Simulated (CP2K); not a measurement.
The system is GaAs.

```xyz
4
Lattice="3.9936 0.0000 0.0000 -1.9968 3.4586 0.0000 0.0000 0.0000 6.5861" Properties=species:S:1:pos:R:3 pbc="T T T"
As    1.9968    1.1529    5.7564
As    0.0000    2.3057    2.4633
Ga    1.9968    1.1529    3.2929
Ga    0.0000    2.3057    6.5860
```

Measurements of this composition are mostly on another form, of space group No. 216.

Base run:

```yaml
Program: CP2K 2026.2
Functional: PBEsol
Potentials_or_basis: POTENTIAL_UZH As GTH-PBE-q5, Ga GTH-PBE-q13; TZVP-MOLOPT-PBE-GTH basis
Density_cutoff: 9184 eV
k_mesh: 8 × 8 × 4
Occupations: fermi-dirac, width 0.05 eV
Spin: no spin polarisation
```

Its results: band gap on the k mesh 0.32 eV, direct; pressure 1.2 GPa.

Problem. The run is repeated on the same cell with these changes: functional from PBEsol to vdW-DF2. What comes out?

Solution. Band gap on the k mesh 0.35 eV, direct; pressure 8.2 GPa.

Caveats: the potentials were made for another functional, which shifts forces and pressure; the basis of atomic orbitals isn't converged, which shifts pressures, moduli and gaps.

A k mesh can miss the band edges.

Wall time of the runs with 4 atoms in the input: PBEsol single point, 47 s; vdW-DF2 single point, 60 s. They ran on one thread of Arm Neoverse V2. Launch command: `OMP_NUM_THREADS=1 cp2k.psmp -i gaas_scf.inp -o gaas_scf.out`. The times give a sense of scale, and aren't a controlled comparison. The hosts were shared with other jobs.
